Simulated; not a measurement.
# Rb₃YP₂O₈, one structure, two calculations

Cell: a Materials Project structure (computed, not necessarily an observed phase), atoms as given.

Space group P-3m1 (No. 164); a = 5.6978, c = 8.0443 Å, γ = 120.00°.

| site | Wyckoff | site symmetry | x | y | z |
| --- | --- | --- | --- | --- | --- |
| Rb1 | 2d | 3m. | 0.3333 | 0.6667 | 0.7484 |
| Rb3 | 1a | -3m. | 0.0000 | 0.0000 | 0.0000 |
| Y | 1b | -3m. | 0.0000 | 0.0000 | 0.5000 |
| P | 2d | 3m. | 0.3333 | 0.6667 | 0.2727 |
| O7 | 2d | 3m. | 0.3333 | 0.6667 | 0.0850 |
| O9 | 6i | .m. | 0.1860 | 0.8140 | 0.3397 |

One atom of each set is listed.

First run. Computed with an electronic-structure code: DFT, PBE, plane waves and PAW, scalar-relativistic, 420 eV cutoff, Γ-centred 4×4×3 k-points, Fermi–Dirac smearing 0.02 eV.

```json
{"site": "Rb1", "V_zz (10²¹ V/m²)": "0.13", "η": "0.00"}
{"site": "Rb3", "V_zz (10²¹ V/m²)": "0.35", "η": "0.00"}
{"site": "Y", "V_zz (10²¹ V/m²)": "2.72", "η": "0.00"}
{"site": "P", "V_zz (10²¹ V/m²)": "-2.48", "η": "0.00"}
{"site": "O7", "V_zz (10²¹ V/m²)": "7.23", "η": "0.00"}
{"site": "O9", "V_zz (10²¹ V/m²)": "8.51", "η": "0.02"}
```

Second run. The same atoms and settings, except that the functional is r2SCAN and the cutoff is 500 eV.

Task: Given the first result, estimate the second.

Result: 

```json
{"site": "Rb1", "V_zz": "0.25", "η": "0.00", "change of V_zz": "+0.12"}
{"site": "Rb3", "V_zz": "0.31", "η": "0.00", "change of V_zz": "-0.04"}
{"site": "Y", "V_zz": "2.69", "η": "0.00", "change of V_zz": "-0.03"}
{"site": "P", "V_zz": "-2.54", "η": "0.00", "change of V_zz": "-0.06"}
{"site": "O7", "V_zz": "7.27", "η": "0.00", "change of V_zz": "+0.04"}
{"site": "O9", "V_zz": "8.63", "η": "0.00", "change of V_zz": "+0.12"}
```

The largest change of V_zz is on Rb1, from 0.13 to 0.25. In per cent, |V_zz| changes by -1 on Y, +3 on P, +1 on O (all sites that start above 0.5).

Without spin–orbit coupling (the program notes it for Rb and Y) the gradients can shift by some per cent, and by up to a factor of two, as the program warns.
For the first run: The largest force is 0.8 eV/Å, so the atoms aren't at the calculated equilibrium and relaxing them would move these values.

Of two timed runs behind this (inputs of 14 atoms), the shorter took 24 s of wall time and the longer 50 s, on one thread of Arm Neoverse N1. Launch command: `dft run input.yaml --threads 1 --pin off --max-ram 2560MiB --backend cpu --events-out ev --progress --plain --runs-dir out`. The hosts were shared with other jobs. The program was a development build.
